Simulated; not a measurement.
P2W:

```
W P
1.0
     1.58245   -5.57995    0.00000
     1.58245    5.57995    0.00000
     0.00000    0.00000    4.97320
W P
2 4
Direct
  0.09314 0.90686 0.50000
  0.90686 0.09314 0.00000
  0.29800 0.70200 0.30030
  0.70200 0.29800 0.80030
  0.42990 0.57010 0.61670
  0.57010 0.42990 0.11670
```

Base run:

```yaml
Program: an electronic-structure code
Functional: PBEsol
Potentials_or_basis: built-in PAW
Cutoff: 420 eV
Density_cutoff: 1680 eV
k_mesh: 9 × 9 × 6
Occupations: fermi-dirac, width 0.05 eV
Spin: no spin polarisation
Hubbard_terms: W d U = 6 eV
```

Its results: band gap on the k mesh none (metal or under the smearing width); pressure -0.8 GPa; largest force 0.521 eV/Å.

Task: After a change of settings the same cell gave: band gap on the k mesh none (metal or under the smearing width); pressure -2.2 GPa; largest force 0.217 eV/Å. Which change was it?
A. hubbard terms from W d U = 6 eV to W d U = 8 eV
B. functional from PBEsol to LDA; hubbard terms from W d U = 6 eV to none; hubbard projectors from ortho-atomic (the default) to none
C. hubbard terms from W d U = 6 eV to W d U = 1 eV
D. functional from PBEsol to r2SCAN; cutoff from 420 eV to 500 eV; density cutoff from 1680 eV to 2000 eV; hubbard terms from W d U = 6 eV to none; hubbard projectors from ortho-atomic (the default) to none

Result: C.

Caveats: U without spin polarisation on a metal has little footing; the PAW data sets come from PBE, with cores solved anew for the run's functional, which leaves a small shift of forces and pressure; the U is typed as a test and isn't derived for this compound; the density of states is complete only up to the lowest level of the last band computed.

Not every run made on this cell is shown here.

Cost: 12 timed runs behind this (inputs of 6 atoms) took 34 s to 3 min of wall time each (median 67 s), on 2 threads of Arm Neoverse V2. Among them: LDA band structure, 42 s; r2SCAN band structure, 56 s; PBEsol band structure with spin-orbit coupling, 3 min. Launch command: `dft run input.yaml --threads 2 --pin off --max-ram 5632MiB --backend cpu --events-out ev --progress --plain --runs-dir out`. The times give a sense of scale, and aren't a controlled comparison. The hosts were shared, and the program was a development build.
